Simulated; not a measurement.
LaSb (Fm-3m): from strained cells to moduli

```xyz
2
Lattice="0.0000 3.2813 3.2813 3.2813 0.0000 3.2813 3.2813 3.2813 0.0000" Properties=species:S:1:pos:R:3 pbc="T T T"
La    0.0000    0.0000    0.0000
Sb    3.2813    3.2813    3.2813
```

Conventional cell: a = 6.563 Å, b = 6.563 Å, c = 6.563 Å, α = 90.00°, β = 90.00°, γ = 90.00°. La (atom 1) is surrounded by 6 Sb at 3.28 Å. Sb (atom 2) is surrounded by 6 La at 3.28 Å.

Computed, not measured; unless marked otherwise by r²SCAN, all-electron LAPW, scalar-relativistic. k mesh 12×12×12, strains of ±0.005, Fermi-Dirac smearing of 0.100 eV, basis error target 1 meV/atom. The cell was relaxed by PAW under this functional.

The cell is cubic and carries a residual pressure of 0.02 GPa at this level. Each strain component that symmetry leaves independent is applied at ±0.005, the ions relax wherever a strain frees them, and the stress (tension positive, GPa) is read. Shears are engineering strains, γ = 2ε.

```csv
strain,size,σxx,σyy,σzz,σyz,σxz,σxy
xx,-0.005,-0.7006,-0.1078,-0.1078,0.0000,0.0000,0.0000
xx,+0.005,0.6154,0.0627,0.0627,0.0000,0.0000,0.0000
yz,-0.005,-0.0218,-0.0222,-0.0222,-0.1090,0.0000,0.0000
yz,+0.005,-0.0218,-0.0222,-0.0222,0.1090,0.0000,0.0000
```

A central difference gives one constant, for example C11 ≈ (0.6154 − (-0.7006))/(0.01) = 131.6 GPa; the program then imposes the crystal's symmetry on the whole matrix.

**Question.** What are the independent elastic constants?

**Answer.** C11 = 131.6, C12 = 17.0, C44 = 21.8 GPa.

**Question.** Do they meet the Born conditions?

**Answer.** C11 − C12 = 114.6, C11 + 2C12 = 165.7 and C44 = 21.8 GPa must all be positive, so the crystal is elastically stable; that says nothing yet of its phonons.

**Question.** What moduli does a random aggregate of grains have?

**Answer.** B = (C11 + 2C12)/3 = 55.2 GPa. G_V = (C11 − C12 + 3C44)/5 = 36.0 and G_R = 5(C11 − C12)C44/(4C44 + 3(C11 − C12)) = 29.0, so G_H = 32.5 GPa. Then E = 9BG/(3B + G) = 81.5 GPa, ν = (3B − 2G)/(6B + 2G) = 0.254 and B/G = 1.70, on the brittle side of Pugh's 1.75 (a rule of thumb).

**Question.** With the density of 6.126 g/cm³, how fast does sound travel, and what Debye temperature follows?

**Answer.** 

```
direction  slow (m/s)  middle (m/s)  fast (m/s)
    [100]        1887          1887        4635
    [110]        1887          3058        3961
    [111]        2724          2724        3710
```

The mean of v⁻³ over directions and branches gives v_m = 2497 m/s and θ_D = (ħ/k_B) v_m (6π²n)^(1/3) = 227 K, n being atoms per volume. Young's modulus spans 58 to 128 GPa over directions, and the universal anisotropy index is 1.21.

**Question.** How far do the constants move if PAW replaces LAPW in the same cell?

**Answer.** 

```json
{"constant": "C11", "LAPW (GPa)": "131.6", "PAW (GPa)": "131.4", "difference": "-0.2"}
{"constant": "C12", "LAPW (GPa)": "17.0", "PAW (GPa)": "17.0", "difference": "0.0"}
{"constant": "C44", "LAPW (GPa)": "21.8", "PAW (GPa)": "21.8", "difference": "0.0"}
```

**Question.** What happens at 5 GPa (cell relaxed there)?

**Answer.** The volume falls to 0.9254 of its value, and C11 = 181.8, C12 = 20.6, C44 = 20.0 GPa (slopes of the stress), in this structure whether or not another phase takes over.

Known limits: responses of metals move with mesh and smearing; the frozen-core PAW files of the compared runs were fitted under PBE, their cores solved anew for this functional.

Run times: 3 timed runs behind this (r2SCAN elastic-constant; inputs of 2 atoms) needed 3.8 to 6.9 min of wall time each, on one thread of Arm Neoverse V2. Launch command: `dft run input.yaml --threads 1 --pin off --max-ram 2560MiB --backend cpu --events-out ev --progress --plain --runs-dir out`. The hosts were shared with other jobs. The program was a development build.
